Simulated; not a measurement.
A run of the program:

The input input.yaml:

```yaml
crystal:
  lattice:
    - [0.0, 3.189, 3.189]
    - [3.189, 0.0, 3.189]
    - [3.189, 3.189, 0.0]
  atoms:
    - { symbol: Ge, position: [0.0, 0.0, 0.0] }
    - { symbol: Mg, position: [0.75, 0.75, 0.75] }
    - { symbol: Mg, position: [0.25, 0.25, 0.25] }
kpoints:
  mp_grid: { grid: [7, 7, 7] }
scf:
  occupations: { method: fermi_dirac, width: 0.05 }
hamiltonian:
  xc: pbesol
  pseudopotentials: { kind: all_electron, lapw: { basis_error: 0.002 } }
output:
  forces: true
  stress: true
relax:
  f_tol: 0.005
  max_steps: 60
  cell: { p_target: 10 }
```

Potentials or basis: all-electron LAPW, scalar-relativistic.

Command:

```sh
$ dft run input.yaml --threads 2 --pin off --max-ram 8192MiB --backend cpu --events-out ev --progress --plain --runs-dir out
```

Hardware: 2 threads of Arm Neoverse V2, on a shared host.

**Question.** Estimate the wall time of this run.

**Answer.** Run time: 7 s on 2 threads of Arm Neoverse V2, on a shared host, peak memory 0.28 GiB. Counts: scf iterations 19, plane waves 411, k points 20, bands 26, ion steps 4.
